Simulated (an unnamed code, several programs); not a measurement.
CdIn2Se4 (P-42m) from a database of computed structures, relaxed with PBE in the unnamed code (plane waves, PAW): the symmetry is P-42m (No. 111, tetragonal); a = 5.897 Å, c = 6.086 Å in the conventional setting, 30.23 Å³ an atom. Around Cd lie 4 Se at 2.69 Å; around In lie 4 Se at 2.64 Å; around Se lie 2 In at 2.64 Å and 1 Cd at 2.69 Å. The cell was then scaled with its shape and fractional coordinates held, which makes it stiffer than a relaxed compression. (Simulation; spin polarisation is off.)

```csv
V (Å³/atom),E (meV/atom)
28.416,18.02
30.230,0.00
31.137,3.50
32.044,13.61
```

**Question.** Pass a cubic E = c₀ + c₁u + c₂u² + c₃u³, with u = V − 30.457 Å³, through these points.

**Answer.** c₀ = 0.18, c₁ = +1.875, c₂ = 4.609, c₃ = -0.2898 (meV and Å³).

**Question.** Where is the minimum, and what bulk modulus follows?

**Answer.** dE/du = 0 at u = -0.200, so V₀ = 30.26 Å³. B = V₀ d²E/dV² = 30.26 × (2c₂ + 6c₃u) = 30.26 × 9.565 = 289 meV/Å³, and 1 meV/Å³ is 0.16022 GPa: 46 GPa. A third-order Birch-Murnaghan fit to all five points gives 30.25 Å³ and 46 GPa.

**Question.** Predict the energy and the pressure at the withheld volume, 29.323 Å³.

**Answer.** With u = -1.134: E ≈ 4.40 meV and P = −dE/dV ≈ +1.55 GPa. The run gives 4.35 meV and, from its stress, +1.54 GPa.

Cost: 5 of the runs behind this (PBE single point; inputs of 7 atoms) took 7 to 8.4 s of wall time each (median 7.2 s), on 2 threads of Arm Neoverse V2. Launch command: `dft run input.yaml --threads 2 --pin off --max-ram 3686MiB --backend cpu --events-out ev --progress --plain --runs-dir out`. The hosts were shared with other jobs. The unnamed code was a development build.
